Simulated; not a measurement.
**Stress against strain in MgSe**

```yaml
crystal:
  lattice:
    - [4.22147, 0.00000, 0.00000]
    - [-2.11073, 3.65590, 0.00000]
    - [0.00000, 0.00000, 6.81672]
  atoms:
    - { symbol: Mg, position: [0.66667, 0.33333, 0.49831] }
    - { symbol: Mg, position: [0.33333, 0.66667, 0.99831] }
    - { symbol: Se, position: [0.66667, 0.33333, 0.87669] }
    - { symbol: Se, position: [0.33333, 0.66667, 0.37669] }
```

Atoms are numbered in the order listed.

Structure from Materials Project entry mp-1018040 (possibly hypothetical), not relaxed further.

Computed with an electronic-structure code, DFT, PBEsol, all-electron LAPW, scalar-relativistic.

Numerical set-up: a Γ-centred 7×7×4 k mesh, Fermi–Dirac smearing of 0.01 eV, basis error target 0.5 meV/atom, no spin polarisation.

The strain is applied along the Cartesian axes of the cell as listed (the other components stay zero). Fractional coordinates are held (clamped ions).

σ is the change of stress from the unstrained cell, whose pressure is -0.26 GPa (positive in compression); in σ tension is positive, so slopes are stress–strain coefficients at that pressure.

Only quantities that a quadratic follows smoothly over the whole series are listed; rougher ones are left out.

| εzz | σzz (GPa) | σxx (GPa) |
| --- | --- | --- |
| -0.0300 | -3.46 | -0.61 |
| -0.0100 | -1.05 | -0.19 |
| 0.0000 | 0.00 | 0.00 |
| 0.0100 | 0.95 | 0.19 |
| 0.0200 | 1.81 | 0.37 |
| 0.0300 | 2.59 | 0.54 |

Problem. Fit the series and read off the stiffness at zero strain.

Solution. Least-squares fits y = p0 + p1 x + p2 x² to the rows give σzz (GPa): p1 = 101, p2 = -480; σxx (GPa): p1 = 19.2, p2 = -42. So C33 = 101 GPa and C13 = 19 GPa, for these axes.

Problem. One run, at εzz = -0.0200, is withheld. Predict its row.

Solution. The fits give -2.21, -0.40; the run gave -2.19, -0.40.

Timing: 7 timed runs behind this (inputs of 4 atoms) took 52 to 80 s of wall time each (median 52 s), on one thread of Arm Neoverse V1 or Arm Neoverse V2. Launch command: `dft run input.yaml --threads 1 --pin off --max-ram 6144MiB --backend cpu --events-out ev --progress --plain --runs-dir out`. The hosts were shared, and the program was a development build.
